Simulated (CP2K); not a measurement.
Runs of CP2K 2026.2 on GaAs. The structure is hexagonal, space group P6_3mc (No. 186). The conventional cell has a = 3.994 Å, b = 3.994 Å, c = 6.586 Å, α = 90.00°, β = 90.00°, γ = 120.00°. As (site symmetry 3m) is surrounded by 4 Ga at 2.45 to 2.46 Å. Around Ga (site symmetry 3m) lie 4 As at 2.45 to 2.46 Å. Measurements of this composition are mostly on another form, of space group No. 216.

```tsv
level	potentials or basis	spin	smearing	EPS_DEFAULT	k points reduced by the point group	NGRIDS	points a segment of the path (NPOINTS)	bands added on the path	gap on the mesh (eV)	pressure (GPa)
PBEsol	POTENTIAL_UZH As GTH-PBE-q5, Ga GTH-PBE-q13; TZVP-MOLOPT-PBE-GTH basis	off	fermi-dirac 0.0259 eV	1.0E-9	yes	5	10	4	0.32	1.3
PBE	GTH_SOC_POTENTIALS As GTH-PBE-q5, Ga GTH-PBE-q13; TZVP-MOLOPT-PBE-GTH basis	SOC, no magnetisation	fermi-dirac 0.05 eV	1.0E-10	-	4	8	2	-	3.4
PBE	POTENTIAL_UZH As GTH-PBE-q5, Ga GTH-PBE-q13; TZVP-MOLOPT-PBE-GTH basis	off	fermi-dirac 0.0259 eV	1.0E-9	yes	4	8	6	(a)	(c)
TB-mBJ	POTENTIAL_UZH As GTH-PBE-q5, Ga GTH-PBE-q13; TZVP-MOLOPT-PBE-GTH basis	off	fermi-dirac 0.0259 eV	1.0E-10	yes	4	10	6	(b)	-
LDA	GTH_POTENTIALS As GTH-PADE-q5, Ga GTH-PADE-q13; TZVP-MOLOPT-PBE-GTH basis	off	fermi-dirac 0.1 eV	1.0E-9	yes	5	6	2	0.24	-2.1
r2SCAN	POTENTIAL_UZH As GTH-SCAN-q5, Ga GTH-SCAN-q13; TZVP-MOLOPT-SCAN-GTH basis	off	fermi-dirac 0.05 eV	1.0E-9	yes	5	6	2	0.78	-0.9
```

Alike in all rows: task band structure; cell as given; k mesh 8 × 8 × 4.

Estimate the missing entries.

(a) 0.42; (b) 0.56; (c) 3.5.

Caveats: the basis of atomic orbitals isn't converged, which shifts pressures, moduli and gaps; the potentials were made for another functional, which shifts forces and pressure (some runs); this is a model potential without an energy functional, so only levels have meaning (some runs).

A k mesh can miss the band edges, and rows without SOC leave out spin-orbit coupling on As, Ga.

Wall time of the runs with 4 atoms in the input: LDA band structure, 25 s; PBEsol band structure, 27 s; PBE band structure, 31 s; PBE band structure with spin-orbit coupling, 49 s; r2SCAN band structure, 66 s; TB-mBJ band structure, 94 s. They ran on 2 threads of AMD EPYC 9R45 (Zen 5). Launch command: `OMP_NUM_THREADS=2 cp2k.psmp -i gaas_bands.inp -o gaas_bands.out`. The times give a sense of scale, and aren't a controlled comparison. The hosts were shared, so the times are rough.
